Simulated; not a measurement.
# AgI: response to strain, part 2 of 2

Aim: deform AgI (equal xx and yy strain of +1 %) and compute stress, forces and field gradients with LAPW, PAW and all-electron datasets made for the crystal.

DFT LDA; a database cell (COD). «Crystal datasets» are all-electron PAW datasets made for this crystal. The steps go on from the part before.

## (5) Datasets made for this crystal

The input, input.yaml:

```yaml
crystal:
  lattice:
    - [4.6258, 0.0, 0.0]
    - [0.0, 4.6258, 0.0]
    - [0.0, 0.0, 6.0]
  atoms:
    - { symbol: Ag, position: [0.0, 0.0, 0.0] }
    - { symbol: Ag, position: [0.5, 0.5, 0.0] }
    - { symbol: I, position: [0.5, 0.0, 0.3] }
    - { symbol: I, position: [0.0, 0.5, 0.7] }
kpoints:
  mp_grid: { grid: [6, 6, 5] }
scf:
  occupations: { method: fermi_dirac, width: 0.02 }
hamiltonian:
  xc: lda
  pseudopotentials: { kind: all_electron, datasets: crystal }
output:
  forces: true
  stress: true
  eigenvalues: true
  efg: { contact_densities: true }
```

Started as:

```bash
$ dft run input.yaml --threads 1 --pin off --max-ram 4096MiB --backend cpu --events-out ev --progress --plain --runs-dir out
```

The log of the run:

```text
hamiltonian.pseudopotentials.datasets: crystal makes datasets for this crystal and solves the spheres of its atoms anew in each pass: cutoff 240.0 eV, the density's 960.0 eV; for an error of 0.50 meV an atom under PBE, 2.0 meV for the cell; an energy difference from a run of another recipe may be off by several times the error for the cell, under r2SCAN by more, where some 0.1 meV an atom stays at smaller errors; Ag in spheres of 1.376 Å, 11 of its electrons in bands, 8 on its site; I in spheres of 1.376 Å, 7 of its electrons in bands, 10 on its site; only band paths and densities of states list, in semicore columns, the levels of the semicore shells that are solved separately: 4s of Ag, 4p of Ag, 4d of I
Ag, I: output.efg is read without spin–orbit coupling, which moves field gradients at and beside such atoms by some per cent and up to a factor of two; PAW files take it under magnetization.noncollinear and magnetization.spin_orbit
Engine: dft
Pseudopotentials: kind: all_electron
Pseudopotential: Ag, paw, valence charge 19, recommended cutoff 240 eV (normal), Koelling and Harmon's equation, gaussian nucleus
Pseudopotential: I, paw, valence charge 17, recommended cutoff 240 eV (normal), Koelling and Harmon's equation, gaussian nucleus
Functional definition: SPW92
  exchange = slater_x
  correlation = pw_c
Crystal: 4 atoms, lattice volume = 128.388 Å³
Basis set: ecut = 240 eV, 1059 PW (Γ)
Bands: 22, of which v1, the nominal top of the filled ones, is band 18 counted from 1 (17 counted from 0)
Symmetry: 16 space group operations
Space group: P4/nmm (ITA 129), of the structure as read, at distance tolerance 5.0e-5 Å
k-points: 30 of 180
Non-local potential: Ag, projectors of the file, l = 0: 1, l = 1: 1, l = 2: 2
Non-local potential: I, projectors of the file, l = 0: 1, l = 1: 1
PAW form: soft (Blöchl's): semilocal exchange-correlation on the pseudo side does not see the compensation charge
PAW one-centre angular grid: Ag, 590 points (default); XC on its mesh's 1875 points in the sphere
PAW one-centre angular grid: I, 110 points (default); XC on its mesh's 1859 points in the sphere
Initial density: superposition of atomic densities (neutral atoms: chi_scale 0, normalization atom)
Initial wavefunctions: pseudopotential atomic-orbital guess
Functional: x = slater, c = lda
iter 1 solved again at ethr=3.80e-3 eV; its pass at ethr=1.00e-1 eV (dr2=1.37e0 eV) is discarded
SCF iter   1: F=—  HF=-676018.811658 eV  |F-HF|=—  |Δ(HF+E_count)|=         —  Δρ=2.53e-2  dr2=1.18e0  ethr=3.80e-3  ⟨swp⟩=4.8  Hψ=3557  notcnv=0
preconditioner: auto → Resta (q_TF=auto, 2.207 Å⁻¹)  ε∞=7.8  [insulator: Δε(μ)=0.919 eV  Ē_g=7.531 eV  σ=0.020 eV  W_gap=1.00  n_scr=28 (ndim 8)  ℏωp=19.7 eV  f_vac=0.009  D(μ)=0.00/eV (n_scr^D=0)  ε∞_Penn≈7.8]
SCF iter   2: F=—  HF=-676018.513337 eV  |F-HF|=—  |Δ(HF+E_count)|=   2.98e-1  Δρ=8.28e-3  dr2=1.25e-1  ethr=3.29e-3  ⟨swp⟩=3.0  Hψ=1406  notcnv=0
SCF iter   3: F=—  HF=-676018.445537 eV  |F-HF|=—  |Δ(HF+E_count)|=   6.78e-2  Δρ=3.44e-3  dr2=1.98e-2  ethr=3.48e-4  ⟨swp⟩=3.4  Hψ=1736  notcnv=0  defer=6
SCF iter   4: F=—  HF=-676018.445975 eV  |F-HF|=—  |Δ(HF+E_count)|=   4.38e-4  Δρ=2.38e-3  dr2=6.27e-3  ethr=5.49e-5  ⟨swp⟩=3.5  Hψ=1855  notcnv=0  defer=9
SCF iter   5: F=—  HF=-676018.446817 eV  |F-HF|=—  |Δ(HF+E_count)|=   8.42e-4  Δρ=1.10e-3  dr2=1.40e-3  ethr=1.74e-5  ⟨swp⟩=2.1  Hψ=1305  notcnv=0  defer=4
iter 6 solved again at ethr=3.06e-7 eV; its pass at ethr=3.90e-6 eV (dr2=1.10e-4 eV) is discarded
SCF iter   6: F=—  HF=-676018.446591 eV  |F-HF|=—  |Δ(HF+E_count)|=   2.26e-4  Δρ=2.94e-4  dr2=1.09e-4  ethr=3.06e-7  ⟨swp⟩=2.1  Hψ=2972  notcnv=0  defer=1
SCF iter   7: F=—  HF=-676018.446632 eV  |F-HF|=—  |Δ(HF+E_count)|=   4.06e-5  Δρ=9.69e-5  dr2=1.23e-5  ethr=3.03e-7  ⟨swp⟩=2.0  Hψ=1202  notcnv=0  defer=1
SCF iter   8: F=—  HF=-676018.446630 eV  |F-HF|=—  |Δ(HF+E_count)|=   1.31e-6  Δρ=2.42e-5  dr2=1.00e-6  ethr=3.42e-8  ⟨swp⟩=3.0  Hψ=1713  notcnv=0  defer=1
SCF iter   9: F=—  HF=-676018.446630 eV  |F-HF|=—  |Δ(HF+E_count)|=   5.34e-8  Δρ=7.88e-6  dr2=1.50e-7  ethr=2.78e-9  ⟨swp⟩=3.0  Hψ=1268  notcnv=0  defer=1
SCF iter  10: F=-676018.446630 eV  HF=-676018.446630 eV  |F-HF|=3.38e-9  |Δ(HF+E_count)|=   1.58e-8  Δρ=2.41e-6  dr2=1.20e-8  ethr=4.18e-10  ⟨swp⟩=2.9  Hψ=1298  notcnv=0  defer=1
SCF 1 converged in 10 iterations: F = -676018.446631 eV  dr2 = 1.20e-8
  Residual-converged pass: ⟨swp⟩=3.2  Hψ=1714  notcnv=0  max |occ|·‖R‖ = 6.3e-6 eV (tolerance 6.7e-6 eV)  dr2=1.19e-8  dr2_onsite=3.69e-9  max |Δocc| = 4.3e-18
SCF converged after 10 iterations
Free energy (F): -676018.446631 eV
Harris-Foulkes:  -676018.446631 eV  (|F-HF|=3.38e-9)
Internal energy: -676018.446631 eV  (E = F + TS)
E sigma→0 (E₀):  -676018.446631 eV
Past the cutoff: the bands carry plane waves up to 1.75 times it, of which those up to 1.5 times it add -0.000340 eV an atom, each by itself; the spheres take 0.000530 eV an atom off the energy for waves past 1.75 times it
By the cutoff:   a pressure is off by up to 0.007 GPa (1.2 times the spheres' own share and the shells' term, over an atom's volume, and 0.004 GPa: a bound that held against runs at twice the plane waves)
Past the cutoffs: a stress includes 0.0009 GPa for waves and charges beyond them, in addition to the slope of what the spheres take
In the spheres:  the bands' charges fall short by 1.2e-6 e at most (sound up to 1e-3), those of shells solved beside the bands by 1.8e-7 e (sound up to 5e-4)
Fermi energy:    9.118745 eV
--- Per-component energies (eV) ---
  The terms above E_closure are by the made datasets' own strengths, without shells solved beside the bands.
--- Forces (eV/Å), atoms counted from 1 ---
  atom   1  Ag    -0.00000000     0.00000000     0.00000000
  atom   2  Ag     0.00000000     0.00000000    -0.00000000
  atom   3  I      0.00000000     0.00000000    -0.77104783
  atom   4  I     -0.00000000     0.00000000     0.77104783
  max |Σ_I F_I| component: 2.22e-16 eV/Å
--- Stress (GPa, compression-positive) ---
       -4.761422       0.000000      -0.000000
        0.000000      -4.761422       0.000000
       -0.000000       0.000000      -3.996632
  P = ⅓ Tr σ = -4.5065 GPa (-45.065 kbar)
  It holds what live shells' own plane waves past their cutoff add
--- PAW observables at the nuclei: V_zz in 10²¹ V/m², potentials from the cell's mean, atoms counted from 1 ---
  atom   1  Ag V_zz =    -0.496485   η = 0.0000   by run symmetry: allowed
            electrostatic potential = -7470.267231 V   contact ρ = 944487.322787 e/Å³
  atom   2  Ag V_zz =    -0.496485   η = 0.0000   by run symmetry: allowed
            electrostatic potential = -7470.267231 V   contact ρ = 944487.322787 e/Å³
  atom   3  I  V_zz =   +10.317969   η = 0.0000   by run symmetry: allowed
            electrostatic potential = -8883.890170 V   contact ρ = 1597437.249720 e/Å³
  atom   4  I  V_zz =   +10.317969   η = 0.0000   by run symmetry: allowed
            electrostatic potential = -8883.890170 V   contact ρ = 1597437.249720 e/Å³
--- Band table (eV; the first three rows and the last of 30) ---
  k-point 0: bands = ["-4.1580", "-3.5592", "3.9599", "4.5301", "4.5692", "4.5692", "4.7635", "5.1954", "5.1954", "5.7351", "5.9512", "5.9982", "6.3552", "6.7285", "6.7285", "7.8448", "8.5726", "8.5726", "9.6506", "11.7443"]
  k-point 1: bands = ["-4.1109", "-3.6114", "3.9856", "4.4640", "4.5077", "4.5077", "4.7638", "5.2483", "5.2483", "5.7439", "5.9511", "5.9842", "6.3552", "6.8639", "6.8639", "7.6689", "8.3849", "8.3849", "10.2236", "11.8509"]
  k-point 2: bands = ["-4.0006", "-3.7301", "4.0715", "4.3137", "4.4274", "4.4274", "4.7642", "5.3116", "5.3116", "5.7582", "5.9441", "5.9511", "6.3552", "7.1987", "7.1987", "7.5212", "7.9734", "7.9734", "11.3423", "12.1240"]
  k-point 29: bands = ["-3.6778", "-3.6778", "4.3259", "4.3259", "4.9405", "4.9405", "5.0470", "5.0470", "5.2958", "5.2958", "5.7697", "5.7697", "6.1807", "6.1807", "6.3541", "6.3541", "6.9595", "6.9595", "12.7951", "12.7951"]
```

Wall time 15 s (1 thread of Arm Neoverse V1, shared host); peak memory 0.58 GiB.

In short: pressure -4.51 GPa; gap on the k mesh 1.08 eV; largest force 0.771 eV/Å; Vzz Ag1 -0.50 (η = 0.00), I3 10.32 (η = 0.00) (10²¹ V/m²).

## (6) Side by side

Stress (GPa, compression positive):

| method | xx | yy | zz | yz | xz | xy |
| --- | --- | --- | --- | --- | --- | --- |
| LAPW | -4.76 | -4.76 | -3.99 | 0.00 | 0.00 | 0.00 |
| PAW | -4.76 | -4.76 | -4.00 | 0.00 | 0.00 | 0.00 |
| crystal datasets | -4.76 | -4.76 | -4.00 | 0.00 | 0.00 | 0.00 |

Forces (eV/Å):

| atom | LAPW x | LAPW y | LAPW z | PAW x | PAW y | PAW z | crystal datasets x | crystal datasets y | crystal datasets z |
| --- | --- | --- | --- | --- | --- | --- | --- | --- | --- |
| Ag1 | 0.000 | 0.000 | 0.000 | 0.000 | 0.000 | 0.000 | 0.000 | 0.000 | 0.000 |
| Ag2 | 0.000 | 0.000 | 0.000 | 0.000 | 0.000 | 0.000 | 0.000 | 0.000 | 0.000 |
| I3 | 0.000 | 0.000 | -0.772 | 0.000 | 0.000 | -0.773 | 0.000 | 0.000 | -0.771 |
| I4 | 0.000 | 0.000 | 0.772 | 0.000 | 0.000 | 0.773 | 0.000 | 0.000 | 0.771 |

```
          method  pressure (GPa)  gap on the k mesh (eV)  largest force (eV/Å)  Vzz Ag1 (10²¹ V/m²)  Vzz I3 (10²¹ V/m²)  SCF cycles, all passes
            LAPW           -4.50                    1.08                 0.772                    –                   –                       9
             PAW           -4.51                    1.08                 0.773                -0.49               10.18                       7
crystal datasets           -4.51                    1.08                 0.771                -0.50               10.32                      10
```

## (7) What came out

This closing draws on all 2 parts.

| quantity | value |
| --- | --- |
| pressure | LAPW -4.50, PAW -4.51, crystal datasets -4.51 GPa |
| largest shear or deviatoric stress (LAPW) | 0.51 GPa |

In words: The largest part of the stress beyond the pressure is 0.51 GPa in size, in the zz component; the atoms are carried along and not relaxed. No run of the undeformed cell stands beside it, so the pressure holds what the given cell had before the change. Crystal datasets: stress within 0.01 GPa of LAPW, forces within 1 meV/Å. Spin-orbit coupling is left out, though the cell holds I; in elements this heavy it can shift bands and gaps by tenths of an eV.

The gaps are Kohn-Sham values of a semilocal functional, not quasiparticle or optical gaps. Such gaps usually fall short of the measured ones; spin-orbit coupling, left out here, narrows gaps with I, so the two errors partly cancel.
